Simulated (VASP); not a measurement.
CaPd under changes of volume

One of the cells (21.973 Å³/atom); the others are scaled copies at fixed shape and fractional positions:

```xyz
2
Lattice="3.5289 0.0000 0.0000 0.0000 3.5289 0.0000 0.0000 0.0000 3.5289" Properties=species:S:1:pos:R:3 pbc="T T T"
Pd    1.7645    1.7645    1.7645
Ca    0.0000    0.0000    0.0000
```

The cell comes from a database or a generator and needn't be the stable form of this composition.

- Program: VASP 6.6.1
- Functional: PBE
- Potentials or basis: VASP PAW PBE potentials, release 64 (Pd, Ca_sv)
- Cutoff: 520 eV
- k mesh: 8 × 8 × 8
- Occupations: fermi-dirac, width 0.05 eV
- Spin: no spin polarisation

```tsv
volume (Å³/atom)	energy over the lowest point (meV/atom)	pressure (GPa)
20.250	38.38	6.5
20.680	23.04	4.8
21.111	?	?
21.973	0.76	0.8
22.404	0.00	-0.3
22.835	2.04	-1.3
```

What does the run at 21.111 Å³/atom give?

Energy over the lowest point 11.93 meV/atom; pressure 3.3 GPa.

Worked out: A Birch-Murnaghan fit of order 3 (a polynomial in V^(-2/3)) to the other rows has its minimum at 22.30 Å³/atom with B0 = V·E''(V) = 55 GPa and B' = 4.4. It gives 11.91 meV/atom at 21.111 Å³/atom, against the run's 11.93, and -dE/dV = 3.4 GPa, against 3.3.

Energies are extrapolated to zero smearing.

Timing: 6 timed runs behind this (PBE equation of state; inputs of 2 atoms) needed 26 to 34 s of wall time each (median 31 s), on one MPI rank of AMD EPYC 7R13 (Zen 3). Launch command: `mpirun -np 1 vasp_std > vasp.out`. The hosts were shared with other jobs.
